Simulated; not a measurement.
Al2O3:

```
Al O
1.0
     1.50084    0.86651    5.76671
    -1.50084    0.86651    5.76671
     0.00000   -1.73302    5.76671
Al O
2 3
Direct
  0.30674 0.30674 0.30674
  0.80706 0.80706 0.80706
  0.19349 0.19349 0.19349
  0.41788 0.41788 0.41788
  0.97183 0.97183 0.97183
```

Measurements of this composition are mostly on another form, of space group No. 167.

Base run:

| Property | Result |
| --- | --- |
| Program | unnamed code |
| Functional | r2SCAN |
| Potentials or basis | built-in PAW |
| Cutoff | 500 eV |
| Density cutoff | 2000 eV |
| k mesh | 10 × 10 × 10 |
| Occupations | fixed |
| Spin | no spin polarisation |

Its results: band gap on the k mesh 5.09 eV, direct; pressure 0.7 GPa; largest force 0.023 eV/Å.

The run is repeated on the same cell with these changes: functional from r2SCAN to PBEsol; cutoff from 500 eV to 420 eV; density cutoff from 2000 eV to 1680 eV; level from r2scan to pbesol. What comes out?

Band gap on the k mesh 4.17 eV, direct; pressure 2.5 GPa; largest force 0.061 eV/Å.

Caveats: the PAW data sets come from PBE, with cores solved anew for the run's functional, which leaves a small shift of forces and pressure.

Not every run made on this cell is shown here.

Wall-clock times with 5 atoms in the input: PBEsol band structure, 3.6 s; r2SCAN band structure, 7.4 s. They ran on 2 threads of AMD EPYC 7R13 (Zen 3). Each time covers all that its run computed. The hosts were shared, so the times are rough. The program was a development build.
